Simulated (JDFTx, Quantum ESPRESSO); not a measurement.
This is a calculation of Ge2Mo for JDFTx 1.7.0 (patched build). The cell comes from a database or a generator and needn't be the stable form of this composition.

Ge2Mo.in

```
lattice \
   -3.1371276582     3.1371276582     3.1371276582 \
    3.1371276582    -3.1371276582     3.1371276582 \
    7.7350074415     7.7350074415    -7.7350074415
coords-type Lattice
ion Mo     0.0000000000     0.0000000000     0.0000000000 1
ion Ge     0.3383257100     0.3383257100     0.0000000000 1
ion Ge     0.6616742900     0.6616742900     0.0000000000 1

ion-species pseudo/Mo.upf
ion-species pseudo/Ge.upf
elec-cutoff 40 320
elec-ex-corr gga-PBEsol
kpoint-folding 11 11 11
elec-smearing Fermi 0.0018374661
elec-n-bands 29
electronic-SCF nIterations 100 energyDiffThreshold 1e-09
electronic-minimize nIterations 30 energyDiffThreshold 1e-7
converge-empty-states yes
forces-output-coords Cartesian

dump-name run.$VAR
dump End Ecomponents EigStats BandEigs Kpoints Forces Stress
```

Potentials or basis: PseudoDojo-SR-PBEsol-0.4.1-standard with smoothed tails.

Launch:

```console
$ jdftx -c 1 -i Ge2Mo.in -o Ge2Mo.out
```

Translate it to Quantum ESPRESSO 7.5. Potentials or basis there: GBRV 1.5 PBEsol, cutoff 612 eV.

As run (cutoffs and basis follow the program's own potentials, and thresholds, step limits or extra output files can differ):

The input pw.in:

```
&CONTROL
  calculation = 'scf'
  prefix = 'pwscf'
  outdir = './tmp'
  pseudo_dir = './pseudo'
  tprnfor = .true.
  tstress = .true.
  disk_io = 'low'
/
&SYSTEM
  ibrav = 0
  celldm(1) = 8
  nat = 3
  ntyp = 2
  ecutwfc = 45
  ecutrho = 360
  nbnd = 30
  occupations = 'smearing'
  smearing = 'fd'
  degauss = 0.00367493
/
&ELECTRONS
  conv_thr = 6d-10
  electron_maxstep = 120
  mixing_beta = 0.5
/
ATOMIC_SPECIES
Mo    95.9500 mo_pbesol_v1.uspp.F.UPF
Ge    72.6300 ge_pbesol_v1.4.uspp.F.UPF
CELL_PARAMETERS alat
 -0.3921409572719   0.3921409572719   0.9668759301859
  0.3921409572719  -0.3921409572719   0.9668759301859
  0.3921409572719   0.3921409572719  -0.9668759301859
ATOMIC_POSITIONS crystal
Mo     0.0000000000    0.0000000000    0.0000000000
Ge     0.3383257100    0.3383257100    0.0000000000
Ge     0.6616742900    0.6616742900    0.0000000000
K_POINTS automatic
11 11 11 0 0 0
```

Contents of pp_density.in:

```
&INPUTPP
  prefix = 'pwscf'
  outdir = './tmp'
  filplot = 'density.dat'
  plot_num = 0
/
&PLOT
  nfile = 1
  filepp(1) = 'density.dat'
  iflag = 3
  output_format = 6
  fileout = 'density.cube'
/
```

File pp_potential.in:

```
&INPUTPP
  prefix = 'pwscf'
  outdir = './tmp'
  filplot = 'potential.dat'
  plot_num = 11
/
&PLOT
  nfile = 1
  filepp(1) = 'potential.dat'
  iflag = 3
  output_format = 6
  fileout = 'potential.cube'
/
```

Potentials or basis: GBRV 1.5 PBEsol.

The run is started by

```bash
$ OMP_NUM_THREADS=1 mpirun -n 2 pw.x -nk 2 -in pw.in > pw.out
$ OMP_NUM_THREADS=1 mpirun -n 1 pp.x -in pp_density.in > pp_density.out
$ OMP_NUM_THREADS=1 mpirun -n 1 pp.x -in pp_potential.in > pp_potential.out
```

Both were run:

|  | JDFTx | Quantum ESPRESSO |
| --- | --- | --- |
| Pressure | -2.1 GPa | -2.7 GPa |
| Largest force | 0.069 eV/Å | 0.060 eV/Å |

Pressure is positive in compression.

Wall times with 3 atoms in the input: PBEsol single point in Quantum ESPRESSO, 75 s on 2 MPI ranks of Arm Neoverse V2. Time covers all that its run computed. The hosts were shared with other jobs.
